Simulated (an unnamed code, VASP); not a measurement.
One calculation of CuAu3, two programs

```
CELL_PARAMETERS angstrom
3.98956 0.00000 0.00000
0.00000 3.98956 0.00000
0.00000 0.00000 3.98956
ATOMIC_POSITIONS crystal
Cu 0.00000 0.00000 0.00000
Au 0.50000 0.50000 0.00000
Au 0.50000 0.00000 0.50000
Au 0.00000 0.50000 0.50000
```

Alike in both runs: functional PBE; dispersion D3(BJ); k mesh 12 × 12 × 12; occupations gaussian, width 0.1 eV; no spin polarisation.

The unnamed code relaxed the structure, and its values are those at the end. VASP's run is a single point on that final structure, the one shown.

|  | VASP | unnamed code |
| --- | --- | --- |
| version | VASP 6.6.1 | unnamed code |
| potentials or method | VASP PAW PBE potentials, release 64 (Cu, Au) | scalar-relativistic, plane waves, PAW |
| plane-wave cutoff (eV) | 520 | 420 |
| valence electrons in the cell | 44 | 76 |

The unnamed code gave:

```
gap on the k mesh at the Fermi level (eV) : none
pressure (GPa)                            : 0.0
```

Which values does VASP return?

gap on the k mesh at the Fermi level (eV): none; pressure (GPa): -0.7.

A gap of «none» marks a metal or a gap that the smearing closes. The functional is the same, so the differences come from potentials, cutoffs and numerics. The two sets of potentials don't hold the same shells in valence.

Caveats: pairwise dispersion overbinds metals, which lowers pressure and volume. Spin-orbit coupling is left out, which matters for the levels of Au.

Cost of the runs:

- unnamed code: 74 s of wall time on 1 thread of an Arm Neoverse V1, started by `dft run input.yaml --threads 1 --pin off --max-ram 2048MiB --backend cpu --events-out ev --progress --plain --runs-dir out`.

Each time is that of a single run on a host shared with other jobs, which can slow it. The unnamed code's time covers its whole relaxation, of 5 steps. The unnamed code was a development build.
